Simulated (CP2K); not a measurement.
Something may be wrong with this CP2K 2026.2 calculation of CsI.

File csi_scf.inp:

```
&GLOBAL
  PROJECT csi_scf
  RUN_TYPE ENERGY_FORCE
  PRINT_LEVEL LOW
&END GLOBAL
&FORCE_EVAL
  METHOD QS
  STRESS_TENSOR ANALYTICAL
  &DFT
    BASIS_SET_FILE_NAME BASIS_MOLOPT_UZH
    POTENTIAL_FILE_NAME POTENTIAL_UZH
    &MGRID
      CUTOFF 450
      REL_CUTOFF 60
      NGRIDS 5
    &END MGRID
    &QS
      METHOD GPW
      EPS_DEFAULT 1.0E-9
    &END QS
    &KPOINTS
      SCHEME MONKHORST-PACK 6 6 6
      GAMMA_CENTERED T
      SYMMETRY T
      SYMMETRY_BACKEND SPGLIB
    &END KPOINTS
    &SCF
      SCF_GUESS ATOMIC
      EPS_SCF 1.0E-6
      MAXSCF 80
      ADDED_MOS 10
      CHOLESKY OFF
      EPS_EIGVAL 1.0E-7
      &DIAGONALIZATION ON
        ALGORITHM STANDARD
      &END DIAGONALIZATION
      &MIXING ON
        METHOD BROYDEN_MIXING
        ALPHA 0.4
        BETA 1.5
        NBUFFER 8
      &END MIXING
      &SMEAR ON
        METHOD FERMI_DIRAC
        ELECTRONIC_TEMPERATURE 300.56
      &END SMEAR
    &END SCF
    &XC
      &XC_FUNCTIONAL
        &GGA_X_PBE
        &END GGA_X_PBE
        &GGA_C_PBE
        &END GGA_C_PBE
      &END XC_FUNCTIONAL
    &END XC
    &PRINT
      &KPOINTS ON
      &END KPOINTS
      &MULLIKEN ON
      &END MULLIKEN
      &MO ON
        ENERGIES T
        OCCUPATION_NUMBERS T
        &EACH
          QS_SCF 0
        &END EACH
        ADD_LAST NUMERIC
      &END MO
    &END PRINT
  &END DFT
  &SUBSYS
    &CELL
      A 4.5667000000 0.0000000000 0.0000000000
      B 0.0000000000 4.5667000000 0.0000000000
      C 0.0000000000 0.0000000000 4.5667000000
      PERIODIC XYZ
    &END CELL
    &COORD
      SCALED
      Cs  0.0000000000 0.0000000000 0.0000000000
      I   0.5000000000 0.5000000000 0.5000000000
    &END COORD
    &KIND Cs
      BASIS_SET DZVP-MOLOPT-PBE-GTH-q9
      POTENTIAL GTH-PBE-q9
    &END KIND
    &KIND I
      BASIS_SET DZVP-MOLOPT-PBE-GTH-q7
      POTENTIAL GTH-PBE-q7
    &END KIND
    &PRINT
      &ATOMIC_COORDINATES ON
      &END ATOMIC_COORDINATES
      &CELL ON
      &END CELL
      &SYMMETRY ON
      &END SYMMETRY
    &END PRINT
  &END SUBSYS
  &PRINT
    &FORCES ON
    &END FORCES
    &STRESS_TENSOR ON
    &END STRESS_TENSOR
  &END PRINT
&END FORCE_EVAL
```

Potentials or basis: POTENTIAL_UZH Cs GTH-PBE-q9, I GTH-PBE-q7; DZVP-MOLOPT-PBE-GTH basis.

Run with:

```sh
$ OMP_NUM_THREADS=1 cp2k.psmp -i csi_scf.inp -o csi_scf.out
```

csi_scf.out:

```text
Possible matches for unknown keyword

 MAXSCF

   keyword MAX_SCF in section %__ROOT__%FORCE_EVAL%DFT%SCF score:  109
   keyword MAX_SCF in section %__ROOT__%FORCE_EVAL%DFT%XAS%SCF score:  109
   keyword EPS_SCF in section %__ROOT__%FORCE_EVAL%DFT%SCF score:  106
   enum MOPAC in section %__ROOT__%FORCE_EVAL%DFT%SCF for keyword SCF_GUESS score:  106
   keyword ROKS_F in section %__ROOT__%FORCE_EVAL%DFT%SCF score:  106

 *******************************************************************************
 *   ___                                                                       *
 *  /   \                                                                      *
 * [ABORT]                                                                     *
 *  \___/             found an unknown keyword MAXSCF in section SCF           *
 *    |                                                                        *
 *  O/|                                                                        *
 * /| |                                                                        *
 * / \                                               input/input_parsing.F:253 *
 *******************************************************************************
```

Problem. Diagnose the run.

Solution. The input was rejected before any iteration. The input holds a flaw that was put in on purpose: a keyword is misspelt (MAX_SCF = MAXSCF).

Run time: the PBE single point behind this (2 atoms in its input) lasted 0.3 s of wall time on one thread of Arm Neoverse V1. The host was shared, so the time is rough.
